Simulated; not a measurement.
**Sn2Ir: the effect of functional**

Sn2Ir:

```
Ir Sn
1.0
     0.00000    3.10431    3.10431
     3.10431    0.00000    3.10431
     3.10431    3.10431    0.00000
Ir Sn
1 2
Direct
  0.00000 0.00000 0.00000
  0.75000 0.75000 0.75000
  0.25000 0.25000 0.25000
```

The cell isn't the ideal one: volume scaled by 0.94.

Alike in all runs:

- Program: an electronic-structure code
- Task: single point
- Potentials or basis: built-in PAW
- k mesh: 7 × 7 × 7
- Occupations: fermi-dirac, width 0.05 eV
- Spin: no spin polarisation

| functional | cutoff | pressure (GPa) |
| --- | --- | --- |
| LDA | 420 eV (not typed: the program's choice for these potentials) | ? |
| PBEsol | 420 eV (not typed: the program's choice for these potentials) | 9.8 |
| r2SCAN | 500 eV (not typed: the program's choice for these potentials) | 11.8 |

**Question.** What does the run with functional LDA give?

**Answer.** Pressure 6.6 GPa.

Caveats: the PAW data sets come from PBE, with cores solved anew for the run's functional, which leaves a small shift of forces and pressure.

Wall times with 3 atoms in the input: PBEsol single point, 0.57 s; LDA single point, 0.6 s; r2SCAN single point, 1.4 s. They ran on 2 threads of AMD EPYC 9R45 (Zen 5). Each time covers all that its run computed. The hosts were shared, and the program was a development build.
